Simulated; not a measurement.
# A sheet of MoSe2 under strain

A free-standing layer, 3 atoms in a cell of 3.282 × 3.282 Å at 120° (P-6m2), 3.35 Å between its outer nuclei. The program: PBE+D3(BJ), PAW, 420 eV, 12×12×1 mesh. It is strained by x per cent equally along both axes, atoms relaxed; y is the tensile stress along x per length. The small cell can't ripple, as a free sheet would under compression.

| x (%) | y (N/m) |
| --- | --- |
| -4.0 | -6.65 |
| -2.0 | -3.07 |
| 0.0 | 0.00 |
| 2.0 | 2.57 |
| 4.0 | 4.80 |
| 7.0 | ? |

Task: Fit y = c1 x + c2 x² to the other rows, give the stiffness, and predict the missing row.

Result: Least squares on the rows shown. y = 1.427 x − 0.05809 x². The stiffness C11 + C12 is 100 c1 = 143 N/m, and the parabola would peak at x = 12 %, far outside the rows, so that is no strength. At x = 7.0 the fit asked for gives 7.14 N/m. The run gave 7.51 N/m, so the fit is 0.37 N/m too low, 2.6 % of the span of the series, against an rms of 0.03 N/m on the fitted rows. The row lies outside the fitted range. With a term in x³ added, a fit to the same known rows predicts 7.58 N/m, so most of the miss is curvature that the known rows already hold.

The reference crystal is a form of MoSe2, which isn't its usual structure.

Wall time of the runs with 3 atoms in the input, where recorded: PBE+D3(BJ) relaxation (5 runs), 11 to 17 s each on 2 threads; PBE+D3(BJ) cell relaxation (2 runs), 6.3 to 42 s each on 1 to 4 threads. They ran on AMD EPYC 9R45 (Zen 5) or Arm Neoverse V2. Each time covers all that its run computed. The hosts were shared, so the times are rough. The program was a development build.
